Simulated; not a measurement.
Varying the input for YS

All trials start from this input:

```yaml
crystal:
  lattice:
    - [0.0, 2.74365, 2.74365]
    - [2.74365, 0.0, 2.74365]
    - [2.74365, 2.74365, 0.0]
  atoms:
    - { symbol: "Y", position: [0.5, 0.5, 0.5] }
    - { symbol: S, position: [0.0, 0.0, 0.0] }
basis:
  ecutwfc: 420
kpoints:
  mp_grid: { grid: [8, 8, 8] }
hamiltonian:
  xc: pbe
scf:
  occupations: { method: gaussian, width: 0.1 }
output:
  forces: true
  stress: true
  eigenvalues: true
```

Command:

```bash
dft run input.yaml --threads 1 --pin off --max-ram 1331MiB --backend cpu --events-out ev --progress --plain --runs-dir out
```

The run converges in 6 SCF iterations on 29 irreducible k-points: pressure 2.37 GPa, no gap.

The inputs are trials, many of them unsound on purpose. Their numbers show the effect of the settings and aren't properties of the material. Each trial's input is given as a difference from the reference's; energies are extrapolated to zero smearing where there is one, and pressure is positive in compression.

Trial 1:

```diff
 basis:
+  ecutrho_ratio: 5
 kpoints:
-  mp_grid: { grid: [8, 8, 8] }
+  mp_grid: { kspacing: 1.2 }
 hamiltonian:
+  dispersion: rvv10
 scf:
+  mixing: { ndim: -1 }
+  max_iter: 64
 output:
+  optics: { e_range: [0, 10], sigma: 0.2 }
```

What does the program give?

The program refuses the input:

```text
Error: YAML parse error: error: line 19 column 19: invalid u64
```

Next try, with these keys changed back:

```diff
 scf:
-  mixing: { ndim: -1 }
```

The program refuses the input:

```text
Error: inconsistent input (hamiltonian.dispersion, hamiltonian.xc): `dispersion: rvv10` has no transferable b for PBE exchange — Sabatini et al. (2013) fitted b=6.3 to rPW86, and the PBE refits of Peng & Perdew (2017) are task-dependent (b=6.6 S22 / b=10.0 layered). Use `xc: {exchange: rpw86 …
```

Next try, with these keys changed back:

```diff
 hamiltonian:
-  dispersion: rvv10
```

The run converges in 8 SCF iterations on 3 irreducible k-points: energy 91.0 meV per atom below the reference, pressure 2.98 GPa, no gap. It warns that optics were asked on partly filled bands.